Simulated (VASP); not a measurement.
Input of a VASP 6.6.1 run:

INCAR

```
PREC = Accurate
ENCUT = 520
EDIFF = 1E-7
ISMEAR = -1
SIGMA = 0.02
LREAL = False
LASPH = True
NELM = 150
ALGO = Normal
ISIF = 2
LWAVE = False
LCHARG = False
ISPIN = 2
MAGMOM = 3 3 3 3 0 0 0 0 0 0 0 0 0 0
LORBIT = 11
LMAXMIX = 4
LDAU = True
LDAUTYPE = 2
LDAUL = 2 -1
LDAUU = 2.2 0
LDAUJ = 0 0
LDAUPRINT = 1
GGA = PE
NBANDS = 73
```

The input KPOINTS:

```
regular mesh
0
Gamma
  2 3 4
```

The input POSCAR:

```
V2O5
1.0
   11.4800000000      0.0000000000      0.0000000000
    0.0000000000      4.3600000000      0.0000000000
    0.0000000000      0.0000000000      3.5550000000
V O
4 10
Direct
    0.1460000000      0.0900000000      0.0000000000
    0.3540000000      0.9100000000      0.5000000000
    0.8540000000      0.0900000000      0.0000000000
    0.6460000000      0.9100000000      0.5000000000
    0.1550000000      0.4500000000      0.9200000000
    0.3450000000      0.5500000000      0.4200000000
    0.8450000000      0.4500000000      0.9200000000
    0.6550000000      0.5500000000      0.4200000000
    0.5000000000      0.8300000000      0.6100000000
    0.0000000000      0.1700000000      0.1100000000
    0.1950000000      0.0400000000      0.4600000000
    0.3050000000      0.9600000000      0.9600000000
    0.8050000000      0.0400000000      0.4600000000
    0.6950000000      0.9600000000      0.9600000000
```

Potentials or basis: VASP PAW PBE potentials, release 64 (V_sv, O).

Launch:

```sh
$ cat potpaw_PBE.64/V_sv/POTCAR potpaw_PBE.64/O/POTCAR > POTCAR
$ mpirun -np 1 vasp_std > vasp.out
```

Problem. What does it give for the net moment?

Solution. 0.00 μB per cell.

Problem. Estimate the largest force.

Solution. 3.713 eV/Å.

Problem. What does it give for the pressure?

Solution. 18.2 GPa.

Problem. Estimate the band gap on the k mesh.

Solution. 1.68 eV, indirect (least direct gap 1.86 eV).

Forces in eV/Å, atoms in the order of the input:
```
V   -0.143  2.073 -2.210
V    0.143 -2.073 -2.210
V    0.143  2.073 -2.210
V   -0.143 -2.073 -2.210
O    1.087  1.689  0.124
O   -1.087 -1.689  0.124
O   -1.087  1.689  0.124
O    1.087 -1.689  0.124
O    0.000  3.650  0.680
O    0.000 -3.650  0.680
O   -1.856 -0.477  1.747
O    1.856  0.477  1.747
O    1.856 -0.477  1.747
O   -1.856  0.477  1.747
```

Caveat: the k mesh is coarse (spacing up to 0.48 Å⁻¹), so the values aren't converged; an odd mesh through Γ misses points on the zone boundary, where band edges often lie; forces of over 1 eV/Å show positions far from the minimum, so gaps and moduli don't describe the material at rest. The state reached can hang on the start; a lower one may exist.

The PBE+U single point behind this (14 atoms in its input) needed 4.4 min (wall time) on one MPI rank of Intel Xeon 6975P-C (Granite Rapids). The host was shared with other jobs, which can slow a run.
